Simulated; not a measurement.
Runs of the program on TaSe2. The structure is trigonal, space group P-3m1 (No. 164). The conventional cell has a = 3.510 Å, b = 3.510 Å, c = 6.600 Å, α = 90.00°, β = 90.00°, γ = 120.00°. Ta (site symmetry -3m) is surrounded by 6 Se at 2.60 Å. Se (site symmetry 3m) has 3 Ta at 2.60 Å as nearest neighbours. The cell is a database's computed one.

```csv
task,level,potentials or basis,spin,fixed moment (μB),cell,k mesh,cutoff (eV),smearing,optics k mesh,broadening,basis error allowed,gap on the mesh (eV),pressure (GPa),moment (μB),largest force (eV/Å)
single point,PBE,"all-electron LAPW, scalar-relativistic",off,-,as given,6 × 6 × 3,271,fermi-dirac 0.04 eV,-,-,0.002 eV/atom,none,(a),-,0.27
density of states,LDA,"all-electron LAPW, scalar-relativistic","collinear, random start",1.0,volume scaled by 1.04,9 × 9 × 4,308,tetrahedron,-,-,0.0005 eV/atom,-,-7.3,-,(b)
projected density of states,B88-PBE,"all-electron LAPW, relativistic spinors","SOC, no magnetisation",-,"atoms moved at random, drawn with an rms of 0.02 Å",7 × 7 × 3,303,fermi-dirac 0.01 eV,-,-,0.001 eV/atom,-,1.6,-,0.68
optical spectrum,PBE-PBEsol,"all-electron LAPW, scalar-relativistic","non-collinear, ferromagnetic start",-,as given,7 × 7 × 3,271,fermi-dirac 0.05 eV,8 × 8 × 3,0.1 eV,0.002 eV/atom,none,-,0.00,-
electrostatic potential,PBE,all-electron PAW datasets made for the crystal,"collinear, program default start",-,as given,9 × 9 × 4,400,gaussian 0.1 eV,-,-,-,none,1.3,0.00,0.31
```

Q: Fill in the values left out.

A: (a) 1.5; (b) 0.76.

Caveats: the k mesh is thin for a metal, which can move the energy by tens of meV per atom (some runs); this functional lacks dispersion, which binds the layers, so the pressure and a relaxed spacing across them are unreliable (some runs); the program warned that the printed levels may be off, so bands, gaps and densities of states are rough (some runs); the total moment is fixed, so each spin has its own Fermi level (some runs); with tetrahedron occupations forces and stress needn't match the slope of the energy (some runs); local fields are left out (some runs); spectra need much finer meshes, so this one isn't converged (some runs).

A k mesh can miss the band edges, and rows without SOC leave out spin-orbit coupling on Se, Ta.

A gap of «none» marks a metal or a gap under the smearing width.

The runs don't all hold the same shells in valence.

Time and hardware: 5 timed runs behind this (inputs of 3 atoms) needed 8.8 s to 7.5 min of wall time each (median 57 s), on 2 threads of AMD EPYC 7R13 (Zen 3) or Intel Xeon Platinum 8488C (Sapphire Rapids). For example: PBE single point, 8.8 s. Launch command: `dft run input.yaml --threads 2 --pin off --max-ram 5120MiB --backend cpu --events-out ev --progress --plain --runs-dir out`. The hosts were shared, so the times are rough. The program was a development build.
